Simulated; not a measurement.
# K2ZrO3: do the settings matter for the field gradients?

Cell: an entry of the Crystallography Open Database (COD).

Space group Pnma (No. 62); a = 5.9300, b = 10.4800, c = 7.0300 Å.

```csv
site,Wyckoff,site symmetry,x,y,z
K,8d,1,0.2640,0.5857,0.1143
Zr,4c,.m.,0.2730,0.2500,0.1598
O13,4c,.m.,0.1750,0.7500,0.3900
O17,8d,1,0.0150,0.1210,0.2340
```

One atom of each set is listed.

Reference run. Level of theory: DFT, PBE, plane waves and PAW, scalar-relativistic, 420 eV cutoff, Γ-centred 4×3×4 k-points, Fermi–Dirac smearing 0.02 eV.

Task: The input is changed as follows: `kpoints.mp_grid.grid`: [4, 3, 4] → [1, 1, 1]; `scf.max_iter`: not typed → 60. What happens to V_zz (10²¹ V/m²) and η?

Result: 

| site | V_zz reference | η reference | V_zz changed | η changed |
| --- | --- | --- | --- | --- |
| K | 1.39 | 0.33 | 1.48 | 0.23 |
| Zr | 7.14 | 0.93 | -9.28 | 0.84 |
| O13 | -1.83 | 0.31 | 1.99 | 0.82 |
| O17 | 0.72 | 0.16 | -1.29 | 0.32 |

The largest change of V_zz along a kept axis is on K, from 1.39 to 1.48. The whole tensor moves most on Zr, by 3.11 along its most changed direction. In per cent, |V_zz| changes by +6 on K (all sites that start above 0.5, bar those whose gradient vanishes or changes sign or whose main axis turns by over 40°). On Zr, O13, O17 the largest principal value lies along another axis in the second run, so the two V_zz can't be compared directly. SCF iterations: 7 and 8. The changed input holds the Γ point alone as its k-mesh, so its numbers aren't properties of the crystal.

On the reference run: The largest force is 0.3 eV/Å, so the atoms aren't at the calculated equilibrium and relaxing them would move these values. Without spin–orbit coupling (the program notes it for Zr) the gradients can shift by some per cent, and by up to a factor of two, as the program warns.

Run times: of two timed runs behind this (inputs of 24 atoms), the shorter took 13 s of wall time and the longer 3.1 min, on one thread of Arm Neoverse N1. Launch command: `dft run input.yaml --threads 1 --pin off --max-ram 3072MiB --backend cpu --events-out ev --progress --plain --runs-dir out`. The hosts were shared, and the program was a development build.
